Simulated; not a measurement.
Ni:

```
Ni
1.0
     0.00000    1.73757    1.73757
     1.73757    0.00000    1.73757
     1.73757    1.73757    0.00000
Ni
1
Direct
  0.00000 0.00000 0.00000
```

| Quantity | Value |
| --- | --- |
| Program | unnamed code |
| Task | relaxation of cell and atoms |
| Functional | PBE |
| Potentials or basis | built-in PAW |
| Cutoff | 420 eV (not typed: the program's choice for these potentials) |
| k mesh | 13 × 13 × 13 |
| Occupations | gaussian, width 0.05 eV |
| Spin | collinear spin, ferromagnetic start |
| Starting moments | [1.0] μB |
| Fixed moment | 1 μB |
| Hubbard terms | Ni d U = 5 eV |

At the start: volume 10.49 Å³/atom.

Task: Where does the relaxation end?

Result: It ends after 15 steps and the volume is 12.76 Å³/atom (+21.6 %); space group Fm-3m (No. 225, to 0.05 Å); moment 1.00 μB per cell.

Step by step:
```csv
step,energy change (eV),largest force (eV/Å),volume (Å³)
1,0.0000,0.0000,10.49
2,-0.0499,0.0000,10.99
3,-0.0730,0.0000,11.58
4,-0.0738,0.0000,11.71
5,-0.0738,0.0000,11.73
6,-0.0744,0.0000,11.73
7,-0.0744,0.0000,11.73
8,-0.0744,0.0000,11.73
9,-0.4084,0.0000,11.73
10,-0.4310,0.0000,12.17
11,-0.4412,0.0000,12.71
12,-0.4412,0.0000,12.76
13,-0.4412,0.0000,12.76
14,-0.4417,0.0000,12.76
15,-0.4417,0.0000,12.76
```

Final structure:
```cif
data_structure
_symmetry_space_group_name_H-M 'P 1'
_symmetry_Int_Tables_number 1
_cell_length_a 2.6199
_cell_length_b 2.6199
_cell_length_c 2.6199
_cell_angle_alpha 60.157
_cell_angle_beta 60.157
_cell_angle_gamma 60.157
_cell_volume 12.76
loop_
_atom_site_label
_atom_site_type_symbol
_atom_site_fract_x
_atom_site_fract_y
_atom_site_fract_z
_atom_site_occupancy
Ni1 Ni 0.00000 0.00000 0.00000 1
```

Caveat: the magnetic or orbital state may not be the lowest; the electronic state changed during the relaxation; the volume moved by over 15 %; the plane-wave basis is chosen anew once the cell has moved, so the energies of steps on either side of that aren't comparable; the total moment is fixed, so each spin has its own Fermi level; the U is typed as a test and isn't derived for this compound.

Timing: the PBE+U cell relaxation behind this took 2.3 min (wall time) on one thread of Arm Neoverse V2, with a peak memory of 0.84 GiB. Command: `dft run input.yaml --threads 1 --pin off --max-ram 2560MiB --backend cpu --events-out ev --progress --plain --runs-dir out`. The host was shared, and the program was a development build.
